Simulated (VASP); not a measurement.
Set up this calculation in VASP 6.6.1, as the native input.

```
Task                   : single point
Functional             : PBE
Potentials or basis    : VASP PAW PBE potentials, release 64 (Al, Pt)
Cutoff                 : 520 eV
k mesh                 : 4 × 4 × 2
Occupations            : gaussian, width 0.1 eV
Spin                   : no spin polarisation
Dipole correction      : no
Further INCAR settings : ALGO = Fast; EDIFF = 1e-07; NBANDS = 58
```

The structure of AlPt2 lies in POSCAR:

```
AlPt2
1.0
    5.4125137300      0.0000000000      0.0000000000
    0.0000000000      4.0767622000      0.0000000000
    0.0000000000      0.0000000000      7.9435601200
Al Pt
4 8
Direct
    0.8119038900      0.7500000000      0.8969018500
    0.1880961400      0.2500000000      0.1030981700
    0.3119038600      0.7500000000      0.6030981500
    0.6880961100      0.2500000000      0.3969018200
    0.4545400700      0.7500000000      0.2905594100
    0.5454599300      0.2500000000      0.7094405900
    0.9545400700      0.7500000000      0.2094406000
    0.0454599200      0.2500000000      0.7905594100
    0.3412077400      0.7500000000      0.9308614700
    0.6587922600      0.2500000000      0.0691385200
    0.8412077400      0.7500000000      0.5691385300
    0.1587922700      0.2500000000      0.4308614700
```

The cell comes from a database or a generator and needn't be the stable form of this composition.

These files were run (other wordings do the same):

INCAR

```
PREC = Accurate
ENCUT = 520
EDIFF = 1E-7
ISMEAR = 0
SIGMA = 0.1
LREAL = False
LASPH = True
NELM = 100
ALGO = Fast
ISIF = 2
LWAVE = False
LCHARG = False
GGA = PE
NBANDS = 58
```

KPOINTS

```
regular mesh
0
Gamma
  4 4 2
```

Potentials or basis: VASP PAW PBE potentials, release 64 (Al, Pt).

The run is started by

```sh
$ cat potpaw_PBE.64/Al/POTCAR potpaw_PBE.64/Pt/POTCAR > POTCAR
$ mpirun -np 1 vasp_std > vasp.out
```

It gave:

```
Pressure               : 4.7 GPa
Largest force          : 0.119 eV/Å
Band gap on the k mesh : none (metal or under the smearing width)
```

Caveat: the k mesh is coarse (spacing up to 0.40 Å⁻¹), so the values aren't converged.

Wall time 3.1 min on 1 thread of Intel(R) Xeon(R) Platinum 8488C (Sapphire Rapids), on a shared host, peak memory 0.34 GiB.
